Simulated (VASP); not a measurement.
# AgBr (Fm-3m) in VASP: further runs

The runs below take AgBr through single point, relaxation of cell and atoms, with LDA, PBE.

Program: VASP 6.6.1. These are calculated values, not measurements. Logs are shortened: lines on timing, memory, paths and dates and some standing lists are left out, and cuts for length are marked.

### 1 The cell of the first run

It takes space group Fm-3m (No. 225, cubic). Conventional cell: a = 5.584 Å, b = 5.584 Å, c = 5.584 Å, α = 90.00°, β = 90.00°, γ = 90.00°. Ag (site symmetry m-3m) has 6 Br at 2.79 Å within 3.7 Å. Br (site symmetry m-3m) has 6 Ag at 2.79 Å within 3.7 Å.

### 2 Single point, LDA

INCAR reads:

```
ALGO = Normal
EDIFF = 1E-6
ENCUT = 500
GGA = CA
GGA_COMPAT = False
ISIF = 2
ISMEAR = 0
LASPH = True
LCHARG = True
LELF = True
LREAL = False
LVHAR = True
LWAVE = False
NBANDS = 16
NELM = 120
PREC = Accurate
SIGMA = 0.01
```

KPOINTS reads:

```
k-points
0
Gamma
  12 12 12
```

POSCAR reads:

```
AgBr
1.0
    0.0000000000      2.7918931813      2.7918931813
    2.7918931813      0.0000000000      2.7918931813
    2.7918931813      2.7918931813      0.0000000000
Ag Br
1 1
Direct
    0.0000000000      0.0000000000      0.0000000000
    0.5000000000      0.5000000000      0.5000000000
```

Potentials or basis: VASP PAW LDA potentials, release 64 (Ag, Br).

Started as:

```sh
$ cat potpaw_LDA.64/Ag/POTCAR potpaw_LDA.64/Br/POTCAR > POTCAR
$ mpirun -np 1 vasp_std > vasp.out
```

OUTCAR:

```text
EDIFF = 1E-6
   ENCUT = 500
   GGA = CA
   ISIF = 2
   ISMEAR = 0
   LASPH = True
   LREAL = False
   NELM = 120
   PREC = Accurate

 ion  position               nearest neighbor table
   1  0.000  0.000  0.000-   2 2.79   2 2.79   2 2.79   2 2.79   2 2.79   2 2.79
   2  0.500  0.500  0.500-   1 2.79   1 2.79   1 2.79   1 2.79   1 2.79   1 2.79

  LATTYP: Found a face centered cubic cell.
 ALAT       =     5.5837863626

  Lattice vectors:

 A1 = (   0.0000000000,   2.7918931813,   2.7918931813)
 A2 = (   2.7918931813,   0.0000000000,   2.7918931813)
 A3 = (   2.7918931813,   2.7918931813,   0.0000000000)

Analysis of symmetry for initial positions (statically):
=====================================================================
 Subroutine PRICEL returns:
 Original cell was already a primitive cell.

 Routine SETGRP: Setting up the symmetry group for a
 face centered cubic supercell.

 Subroutine GETGRP returns: Found 48 space group operations
 (whereof 48 operations were pure point group operations)
 out of a pool of 48 trial point group operations.

The static configuration has the point symmetry O_h .

Analysis of symmetry for dynamics (positions and initial velocities):
=====================================================================
 Subroutine PRICEL returns:
 Original cell was already a primitive cell.

 Routine SETGRP: Setting up the symmetry group for a
 face centered cubic supercell.

 Subroutine GETGRP returns: Found 48 space group operations
 (whereof 48 operations were pure point group operations)
 out of a pool of 48 trial point group operations.

The dynamic configuration has the point symmetry O_h .

 Subroutine INISYM returns: Found 48 space group operations
 (whereof 48 operations are pure point group operations),
 and found     1 'primitive' translations

----------------------------------------------------------------------------------------

                                     Primitive cell

  volume of cell :      43.5238

  direct lattice vectors                    reciprocal lattice vectors
     0.000000000  2.791893181  2.791893181    -0.179089946  0.179089946  0.179089946
     2.791893181  0.000000000  2.791893181     0.179089946 -0.179089946  0.179089946
     2.791893181  2.791893181  0.000000000     0.179089946  0.179089946 -0.179089946

  length of vectors
     3.948333202  3.948333202  3.948333202     0.310192886  0.310192886  0.310192886

  position of ions in fractional coordinates (direct lattice)
     0.000000000  0.000000000  0.000000000
     0.500000000  0.500000000  0.500000000

  ion indices of the primitive-cell ions
   primitive index   ion index
                 1           1
                 2           2

----------------------------------------------------------------------------------------

 KPOINTS: k-points

Automatic generation of k-mesh.
 Grid dimensions read from file:
 generate k-points for:   12   12   12

 Generating k-lattice:

  Cartesian coordinates                     Fractional coordinates (reciprocal lattice)
    -0.014924162  0.014924162  0.014924162     0.083333333  0.000000000  0.000000000
     0.014924162 -0.014924162  0.014924162     0.000000000  0.083333333  0.000000000
     0.014924162  0.014924162 -0.014924162     0.000000000  0.000000000  0.083333333

  Length of vectors
     0.025849407  0.025849407  0.025849407

  Shift w.r.t. Gamma in fractional coordinates (k-lattice)
     0.000000000  0.000000000  0.000000000

 Subroutine IBZKPT returns following result:
 ===========================================

 Found     72 irreducible k-points:

 Following reciprocal coordinates:
            Coordinates               Weight
  0.000000  0.000000  0.000000      1.000000
  0.083333  0.000000  0.000000      8.000000
  0.166667  0.000000  0.000000      8.000000
  0.250000  0.000000  0.000000      8.000000
  0.333333  0.000000  0.000000      8.000000
  0.416667  0.000000  0.000000      8.000000
[... 16 lines left out ...]
  0.500000  0.166667  0.000000     24.000000
 -0.416667  0.166667  0.000000     24.000000
 [... further k-points ...]
   k-points           NKPTS =     72   k-points in BZ     NKDIM =     72   number of bands    NBANDS=     16
   number of dos      NEDOS =    301   number of ions     NIONS =      2
   total plane-waves  NPLWV =  27000
   dimension x,y,z NGX =    30 NGY =   30 NGZ =   30
   dimension x,y,z NGXF=    60 NGYF=   60 NGZF=   60
   ions per type =               1   1
   NGX,Y,Z   is equivalent  to a cutoff of  12.63, 12.63, 12.63 a.u.
   NGXF,Y,Z  is equivalent  to a cutoff of  25.26, 25.26, 25.26 a.u.
 SYSTEM =  unknown system
   PREC   = accura    normal or accurate (medium, high low for compatibility)
   ISTART =      0    job   : 0-new  1-cont  2-samecut
   ICHARG =      2    charge: 1-file 2-atom 10-const
   ISPIN  =      1    spin polarized calculation?
   LNONCOLLINEAR =      F non collinear calculations
   LSORBIT =      F    spin-orbit coupling
   LASPH  =      T    aspherical Exc in radial PAW
   ENCUT  =  500.0 eV  36.75 Ry    6.06 a.u.   7.20  7.20  7.20*2*pi/ulx,y,z
   NELM   =    120;   NELMIN=  2; NELMDL= -5     # of ELM steps
   EDIFF  = 0.1E-05   stopping-criterion for ELM
   LREAL  =      F    real-space projection
   EDIFFG = 0.1E-04   stopping-criterion for IOM
   NSW    =      0    number of steps for IOM
   IBRION =     -1    ionic relax: 0-MD 1-quasi-New 2-CG
   NFREE  =      0    steps in history (QN), initial steepest desc. (CG)
   ISIF   =      2    stress and relaxation
   ISYM   =      2    0-nonsym 1-usesym 2-fastsym
   POTIM  = 0.5000    time-step for ionic-motion
   TEBEG  =    0.0;   TEEND  =   0.0 temperature during run
   PSTRESS=    0.0 pullay stress
   NELECT =      18.0000    total number of electrons
   NUPDOWN=      -1.0000    fix difference up-down
   EMIN   =  10.00;   EMAX   =-10.00  energy-range for DOS
   EFERMI =   0.00;   METHOD = LEGACY
   ISMEAR =     0;   SIGMA  =   0.01  broadening in eV -4-tet -1-fermi 0-gaus
   EFERMI_NEDOS =   21; number of points for ismear=-14 and -15
   IALGO  =     38    algorithm
   IMIX   =      4    mixing-type and parameters
     AMIX     =   0.40;   BMIX     =  1.00
     AMIX_MAG =   1.60;   BMIX_MAG =  1.00
  volume/ion in A,a.u.               =      21.76       146.86
  Fermi-wavevector in a.u.,A,eV,Ry     =   1.219711  2.304919 20.241312  1.487694
  Thomas-Fermi vector in A             =   2.354953
   LORBIT       =      0    0 simple, 1 ext, 2 COOP (PROOUT), +10 PAW based schemes
   GGA     = CA    functional components
   LHFCALC =     F    Hartree Fock is set to
   AEXX    =    0.0000 exact exchange contribution
   IVDW    =     0    specifies the selected vdW correction
   LEPSILON=     F    determine dielectric tensor
   LRPA    =     F    only Hartree local field effects (RPA)
 non-spin polarized calculation
 Gauss-broadening in eV      SIGMA  =   0.01
  energy-cutoff  :      500.00
  volume of cell :       43.52
 maximum number of plane-waves:      1125
 NGX is ok and might be reduce to    30
   NGX = 15   NGY = 15   NGZ = 15

 number of electron      18.0000002 magnetization

 Free energy of the ion-electron system (eV)
  ---------------------------------------------------
  ext. energy  EPLUGINS =         0.00000000
  ---------------------------------------------------
  free energy    TOTEN  =        -6.41239498 eV

  energy without entropy =       -6.41239498  energy(sigma->0) =       -6.41239498

 E-fermi :   4.6684     XC(G=0): -10.6849

 val. band max:        4.5833649659   @ k =   0.5000   0.0000   0.0000
 cond. band min:       5.0006619194   @ k =   0.0000   0.0000   0.0000
 fundamental gap:      0.4172969535
 Fermi energy:         4.6683741796

 k-point     1 :       0.0000    0.0000    0.0000
  band No.  band energies     occupation
      1     -11.0861      2.00000
      2       1.3228      2.00000
      3       1.3228      2.00000
      4       1.3228      2.00000
      5       1.3253      2.00000
      6       1.3253      2.00000
[... 8 lines left out ...]
     15      16.4540      0.00000
     16      16.4540      0.00000

 k-point     2 :       0.0833    0.0000    0.0000
  band No.  band energies     occupation
      1     -11.0509      2.00000
      2       1.0849      2.00000
      3       1.0849      2.00000
      4       1.1676      2.00000
      5       1.3475      2.00000
      6       1.3475      2.00000
[... 8 lines left out ...]
     15      15.7673      0.00000
     16      15.7673      0.00000

 k-point     3 :       0.1667    0.0000    0.0000
  band No.  band energies     occupation
      1     -10.9524      2.00000
      2       0.5649      2.00000
      3       0.6773      2.00000
      4       0.6773      2.00000
      5       1.4153      2.00000
      6       1.4153      2.00000
[... 8 lines left out ...]
     15      15.5268      0.00000
     16      15.7094      0.00000

 k-point     4 :       0.2500    0.0000    0.0000
  band No.  band energies     occupation
      1     -10.8111      2.00000
      2      -0.2194      2.00000
      3       0.3065      2.00000
      4       0.3065      2.00000
      5       1.5106      2.00000
      6       1.5106      2.00000
[... 8 lines left out ...]
     15      15.9217      0.00000
     16      15.9217      0.00000

 k-point     5 :       0.3333    0.0000    0.0000
  band No.  band energies     occupation
      1     -10.6612      2.00000
      2      -0.8954      2.00000
      3       0.0231      2.00000
      4       0.0231      2.00000
      5       1.6089      2.00000
      6       1.6089      2.00000
[... 8 lines left out ...]
     15      16.5933      0.00000
     16      16.5933      0.00000

 k-point     6 :       0.4167    0.0000    0.0000
  band No.  band energies     occupation
      1     -10.5451      2.00000
      2      -1.3439      2.00000
      3      -0.1530      2.00000
      4      -0.1530      2.00000
      5       1.6831      2.00000
      6       1.6831      2.00000
[... 8 lines left out ...]
     15      17.3548      0.00000
     16      17.3548      0.00000

 k-point     7 :       0.5000    0.0000    0.0000
  band No.  band energies     occupation
      1     -10.5011      2.00000
      2      -1.5009      2.00000
      3      -0.2127      2.00000
      4      -0.2127      2.00000
      5       1.7107      2.00000
      6       1.7107      2.00000
[... 8 lines left out ...]
     15      17.7697      0.00000
     16      17.7697      0.00000

 k-point     8 :       0.0833    0.0833    0.0000
  band No.  band energies     occupation
      1     -11.0398      2.00000
      2       0.7852      2.00000
      3       1.2498      2.00000
      4       1.2498      2.00000
      5       1.2985      2.00000
      6       1.3384      2.00000
[... 8 lines left out ...]
     15      16.3411      0.00000
     16      17.0763      0.00000

 k-point     9 :       0.1667    0.0833    0.0000
  band No.  band energies     occupation
      1     -10.9639      2.00000
      2       0.3364      2.00000
      3       0.9663      2.00000
      4       0.9783      2.00000
      5       1.3386      2.00000
      6       1.4167      2.00000
[... 8 lines left out ...]
     15      16.6052      0.00000
     16      16.7369      0.00000
[... 172 lines left out ...]
 k-point    19 :       0.1667    0.1667    0.0000
  band No.  band energies     occupation
      1     -10.9159      2.00000
      2      -0.0158      2.00000
      3       1.1192      2.00000
      4       1.1192      2.00000
      5       1.2325      2.00000
      6       1.3745      2.00000
[... 8 lines left out ...]
     15      18.0296      0.00000
     16      18.0632      0.00000

 k-point    20 :       0.2500    0.1667    0.0000
  band No.  band energies     occupation
      1     -10.8186      2.00000
      2      -0.3574      2.00000
      3       0.8269      2.00000
      4       0.8581      2.00000
      5       1.2919      2.00000
      6       1.4943      2.00000
[... 8 lines left out ...]
     15      17.7326      0.00000
     16      18.0856      0.00000

 k-point    21 :       0.3333    0.1667    0.0000
  band No.  band energies     occupation
      1     -10.6944      2.00000
      2      -0.6678      2.00000
      3       0.3567      2.00000
      4       0.4946      2.00000
      5       1.3876      2.00000
      6       1.6274      2.00000
[... 8 lines left out ...]
     15      17.8866      0.00000
     16      17.9177      0.00000

 k-point    22 :       0.4167    0.1667    0.0000
  band No.  band energies     occupation
      1     -10.5751      2.00000
      2      -0.9439      2.00000
      3      -0.0168      2.00000
      4       0.1847      2.00000
      5       1.4985      2.00000
      6       1.7114      2.00000
[... 8 lines left out ...]
     15      18.0897      0.00000
     16      18.2759      0.00000

 k-point    23 :       0.5000    0.1667    0.0000
  band No.  band energies     occupation
      1     -10.4955      2.00000
      2      -1.1482      2.00000
      3      -0.1789      2.00000
      4      -0.0326      2.00000
      5       1.6059      2.00000
      6       1.7358      2.00000
[... 8 lines left out ...]
     15      18.0664      0.00000
     16      18.6540      0.00000

 k-point    24 :      -0.4167    0.1667    0.0000
  band No.  band energies     occupation
      1     -10.4817      2.00000
      2      -1.2074      2.00000
      3      -0.1447      2.00000
      4      -0.1394      2.00000
      5       1.6758      2.00000
      6       1.7041      2.00000
[... 8 lines left out ...]
     15      17.1173      0.00000
     16      18.1187      0.00000

 [... further k-points ...]

------------------------ aborting loop because EDIFF is reached ----------------------------------------

  FORCE on cell =-STRESS in cart. coord.  units (eV):
  Direction    XX          YY          ZZ          XY          YZ          ZX
  --------------------------------------------------------------------------------------
  -------------------------------------------------------------------------------------
  Total        0.0260764      0.0260764      0.0260764     -0.0000000     -0.0000000      0.0000000
  in kB        0.9599115      0.9599115      0.9599115     -0.0000000     -0.0000000      0.0000000
  external PRESSURE =       0.9599115 kB  Pullay stress =       0.0000000 kB

 VOLUME and BASIS-vectors are now :
 -----------------------------------------------------------------------------
  energy-cutoff  :      500.00
  volume of cell :       43.52
      direct lattice vectors                 reciprocal lattice vectors
     0.000000000  2.791893181  2.791893181    -0.179089946  0.179089946  0.179089946
     2.791893181  0.000000000  2.791893181     0.179089946 -0.179089946  0.179089946
     2.791893181  2.791893181  0.000000000     0.179089946  0.179089946 -0.179089946

 POSITION                                       TOTAL-FORCE (eV/Angst)
 -----------------------------------------------------------------------------------
      0.00000      0.00000      0.00000         0.000000      0.000000      0.000000
      2.79189      2.79189      2.79189         0.000000      0.000000     -0.000000
 -----------------------------------------------------------------------------------
    total drift:                               -0.000000      0.000000      0.000000

  FREE ENERGIE OF THE ION-ELECTRON SYSTEM (eV)
  ---------------------------------------------------
  free  energy   TOTEN  =        -6.4123949840 eV

  energy  without entropy=       -6.4123949840  energy(sigma->0) =       -6.41239498
```

Wall time 45 s (1 thread of Intel Xeon 6975P-C (Granite Rapids), shared host); peak memory 0.17 GiB.

What came out:

* Free energy: -6.4124 eV
* Pressure: 0.1 GPa
* Band gap on the k mesh: 0.42 eV (least direct gap 2.66 eV)

Levels at points of the mesh, in eV from the valence-band top:
```csv
k point,band 7,band 8,band 9,band 10,band 11,band 12
"(0.00, 0.00, 0.00)",-2.24,-2.24,-2.24,0.42,9.82,9.82
"(0.50, 0.00, 0.00)",-2.48,0.00,0.00,3.26,6.41,6.41
"(0.50, 0.50, 0.00)",-2.74,-2.74,-2.58,1.18,6.78,9.20
```

[end of part 1 of 3]
